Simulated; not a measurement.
The system is Nb2O5.

```xyz
7
Lattice="3.0911 -2.6263 0.0000 3.0911 2.6263 0.0000 -2.8002 0.0000 5.1307" Properties=species:S:1:pos:R:3 pbc="T T T"
Nb    0.3465    0.2069    1.5139
Nb    3.0355    0.2069    3.6169
O     2.5758    1.1251    1.8149
O     4.9876    0.3203    0.1850
O    -1.6056    0.3203    4.9458
O     0.8062    1.1251    3.3158
O     1.6910   -1.1406    2.5654
```

The cell comes from a database or a generator and needn't be the stable form of this composition.

Base run:

| Quantity | Value |
| --- | --- |
| Program | unnamed code |
| Functional | LDA |
| Potentials or basis | all-electron LAPW, scalar-relativistic |
| Cutoff | 399 eV |
| Density cutoff | 1597 eV |
| Basis error allowed | 0.002 eV/atom |
| k mesh | 7 × 7 × 5 |
| Occupations | fermi-dirac, width 0.05 eV |
| Spin | no spin polarisation |

Its results: band gap on the k mesh 1.87 eV, indirect (least direct gap 2.36 eV); pressure -16.6 GPa; largest force 1.114 eV/Å.

Problem. The run is repeated on the same cell with these changes: functional from LDA to PBEsol. What comes out?

Solution. Band gap on the k mesh 1.89 eV, indirect (least direct gap 2.39 eV); pressure -11.6 GPa; largest force 0.891 eV/Å.

PBEsol binds less tightly than LDA, so the same cell stands under more pressure.

Caveats: forces of over 1 eV/Å show positions far from the minimum, so gaps and moduli don't describe the material at rest (some runs).

A k mesh can miss the band edges.

Not every run made on this cell is shown here.

Wall times with 7 atoms in the input: LDA band structure, 2.4 min; PBEsol band structure, 2.5 min. They ran on 4 threads of Intel Xeon at 2.5 GHz (Skylake/Cascade Lake). Launch command: `dft run input.yaml --threads 4 --pin off --max-ram 12288MiB --backend cpu --events-out ev --progress --plain --runs-dir out`. Each time covers all that its run computed. The hosts were shared, so the times are rough. The program was a development build.
